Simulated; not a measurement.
Write the native input for the program that does the following.

```yaml
Task: band structure
Functional: r2SCAN
Potentials_or_basis: all-electron LAPW, scalar-relativistic
Cutoff: 339 eV (chosen from the basis error)
Basis_error_allowed: 0.002 eV/atom
k_mesh: 10 × 10 × 10
Occupations: fermi-dirac, width 0.05 eV
Spin: no spin polarisation
```

The system is NaTiO2.

```
CELL_PARAMETERS angstrom
1.50659 0.86983 5.39905
-1.50659 0.86983 5.39905
0.00000 -1.73966 5.39905
ATOMIC_POSITIONS crystal
Ti 0.50000 0.50000 0.50000
Na 0.00000 0.00000 0.00000
O 0.23620 0.23620 0.23620
O 0.76380 0.76380 0.76380
```

The cell comes from a database or a generator and needn't be the stable form of this composition.

One way to write it, as run:

input.yaml

```yaml
crystal:
  lattice:
    - [1.50659145, 0.8698309792, 5.3990454898]
    - [-1.50659145, 0.8698309792, 5.3990454898]
    - [0.0, -1.7396619584, 5.3990454898]
  atoms:
    - { symbol: Ti, position: [0.5, 0.5, 0.5] }
    - { symbol: Na, position: [0.0, 0.0, 0.0] }
    - { symbol: O, position: [0.23619639, 0.23619639, 0.23619639] }
    - { symbol: O, position: [0.76380361, 0.76380361, 0.76380361] }
kpoints:
  mp_grid: { grid: [10, 10, 10] }
  band_path:
    path:
      - [0.0, 0.0, 0.0]
      - [0.5, 0.0, 0.0]
      - [0.5, 0.1839705871, -0.1839705871]
    npoints: 6
scf:
  occupations: { method: fermi_dirac, width: 0.05 }
hamiltonian:
  xc: r2scan
  pseudopotentials: { kind: all_electron, lapw: { basis_error: 0.002 } }
output:
  forces: true
  stress: true
  eigenvalues: true
```

Potentials or basis: all-electron LAPW, scalar-relativistic.

Run with:

```bash
$ dft run input.yaml --threads 2 --pin off --max-ram 8192MiB --backend cpu --events-out ev --progress --plain --runs-dir out
```

Results of the run:

```yaml
Pressure: -2.4 GPa
Largest_force: 0.051 eV/Å
Band_gap_along_the_path: none (metal or under the smearing width)
```

Caveat: an odd number of electrons without spin polarisation forces a metal; a magnetic or distorted state may lie lower; semilocal functionals often make such compounds metallic where correlation or magnetic order opens a gap, which also shifts bond lengths.

It took 26 s on 2 threads of Arm Neoverse V2, with other jobs on the host, peak memory 0.75 GiB.
